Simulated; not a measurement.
**Li on a Zn site in ZnS, calculated**

All numbers are calculated (PBEsol, collinear spin where a state has unpaired electrons to hold, no spin-orbit coupling; PAW set soft_2, 420 eV, k-mesh 2×2×2 shifted by half a step), not measured.

The relaxed host crystal (Kohn–Sham gap 2.09 eV over the whole zone):

```yaml
crystal:
  lattice:
    - [0.00000, 2.67807, 2.67807]
    - [2.67807, 0.00000, 2.67807]
    - [2.67807, 2.67807, 0.00000]
  atoms:
    - { symbol: Zn, position: [0.00000, 0.00000, 0.00000] }
    - { symbol: S, position: [0.25000, 0.25000, 0.25000] }
```

Supercell of 32 atoms, rows of the matrix [[1,1,-3],[1,1,1],[1,-3,1]] times the cell vectors; Li on a Zn site at (0.000, 0.000, 0.000) in fractions of the cell above. Atoms are relaxed at the host's cell; charged cells sit in a uniform background.

Distances from the Li atom (Å), by shell of the perfect crystal:

```csv
shell,perfect crystal,charge 0,charge -1
4 S,2.32,2.36,2.34
```

| charge | moment of the cell (μB) | moment on Li (μB) | gap of the cell on the mesh (eV) | carriers |
| --- | --- | --- | --- | --- |
| 0 | 1.00 | 0.01 | 0.00 | in a band of the host or near its edge |
| -1 | 0.00 | 0.00 | 3.73 | none in the bands |

On this mesh the host's own supercell has a gap of 3.74 eV.

At charge 0 a carrier lies in a band of the host or at its edge (levels aligned by the semicore states), so it isn't shown to be bound to the defect (semilocal functionals spread carriers too far and can miss a bound one), and no level is taken from that state.

Q: Which charge does the defect take as the Fermi level crosses the gap?

A: No transition between neighbouring charges can be given. Lowest charge for a Fermi level at mid gap: -1, at the conduction band bottom: -1 (among the charges 0, -1). With the Fermi level at the valence band top the state -1 costs 0.66 eV, and -0.38 eV with the Fermi level at mid gap, which lies 1.04 eV above the valence band top; atoms are taken from and to the elements' standard states.

No formation energy is given for the neutral state, since the neutral cell holds a carrier in a band.

Caveats: semilocal functionals make gaps too small, which shifts levels too; small supercell, so energies and levels can be off by tenths of an eV; the atoms kept the symmetry of the start, so a distorted state could lie lower; the program doubts the potential alignment, as is usual in cells this small.

Cost: 6 of the runs behind this took 0.96 to 60 s of wall time each (median 5.6 s), on 8 threads of Arm Neoverse V1. Among them: PBEsol cell relaxation (2 atoms), 1.8 s; PBEsol single point (32 atoms), 5.4 s; PBEsol phonon run, 5.8 s; PBEsol relaxation (2 runs, 32 atoms), 23 to 60 s each. Launch command: `dft run input.yaml --threads 8 --pin off --max-ram 16384MiB --backend cpu --events-out ev --progress --plain --runs-dir out`. The times give a sense of scale, and aren't a controlled comparison. The machines were shared, so the times are rough. The program was a development build.
